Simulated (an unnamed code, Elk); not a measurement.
## Do Elk and the unnamed code agree on LaTe (Fm-3m)?

```
La Te
1.0
     0.00000    3.21800    3.21800
     3.21800    0.00000    3.21800
     3.21800    3.21800    0.00000
La Te
1 1
Direct
  0.00000 0.00000 0.00000
  0.50000 0.50000 0.50000
```

Cell and positions are as listed in the database, not relaxed. Both programs use PBEsol, scalar-relativistic bands, a 8×8×8 mesh for the density and a 12×12×12 mesh for the levels. Elk 11.2.3 with local patches: APW+lo, RKmax 7.5, extra and conduction local orbitals on the fine mesh. The unnamed code: LAPW with a basis error target of 1 meV/atom.

How do the interband spectra along x compare, as means of ε₂ over windows of 3 eV (independent particles; Gaussian lines of σ = 0.15 eV in the unnamed code, Lorentzian lines of half width 0.14 eV in Elk)?

```tsv
window (eV)	Elk	unnamed code	unnamed code/Elk
3 to 6	8.23	8.67	1.05
6 to 9	4.31	4.35	1.01
9 to 12	1.35	1.32	0.98
12 to 15	0.83	0.80	0.96
15 to 18	0.56	0.52	0.92
```

Lorentzian tails move some weight between windows, most of all next to a gap or a strong peak.

And the Drude plasma energy along x?

Elk's sum at the mesh points (smearing 0.14 eV) gives 4.61 eV, the unnamed code's at the mesh points (smearing 0.027 eV) 3.90 eV, and a sum over the unnamed code's slopes with each state quadratic over its cell 4.90 eV. Sums at mesh points hang on mesh and smearing, so their spread is mostly sampling and not basis.

Keep in mind: these sums move with the mesh, by several per cent and more for small sheets.

Wall time of the runs with 2 atoms in the input: PBEsol band structure in the unnamed code, 32 s on one thread of Intel Xeon 6975P-C (Granite Rapids). The hosts were shared, and the unnamed code was a development build.
